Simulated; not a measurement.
ZrO2 (Fm-3m) from a database structure, relaxed with r2SCAN: it is cubic, Fm-3m (No. 225); conventional cell a = 5.089 Å, 10.99 Å³ an atom. Around Zr lie 8 O at 2.20 Å; around O lie 4 Zr at 2.20 Å. One-shot G0W0@PBE in a plane-wave code on a 6×6×6 mesh (contour deformation, no spin-orbit coupling), from a PBE gap of 3.361 eV over the mesh points (the G0W0 gap is indirect on the mesh); the number N of bands summed and the screening cutoff rise together. (Simulation; spin polarisation is off.)

```
  N  cutoff (eV)  1000/N  G0W0 gap (eV)
110          120   9.091          4.698
256          220   3.906          4.856
```

Lay a straight line in 1000/N through these rows.
The slope is -0.0305 eV per unit of 1000/N and the intercept 4.975 eV.

Predict the gap at N = 460 (300 eV).
4.975 + (-0.0305) × 2.174 = 4.909 eV; the run gives 4.920 eV, +0.011 eV from the line.

With that run's result added, what limit do the last two rows suggest?
Their slope is (4.920 − 4.856)/(2.174 − 3.906) = -0.0370, which meets 1/N = 0 at 5.00 eV, against 4.975 eV from the first line. The slope steepens, so 1/N isn't yet asymptotic and the true limit probably lies higher still; the k mesh isn't extrapolated.

Run times: 3 timed runs behind this (inputs of 3 atoms) took 61 to 96 s of wall time each, on one NVIDIA H100 GPU, with 2 threads of AMD EPYC 7R13 (Zen 3). The hosts were shared, and the program was a development build.
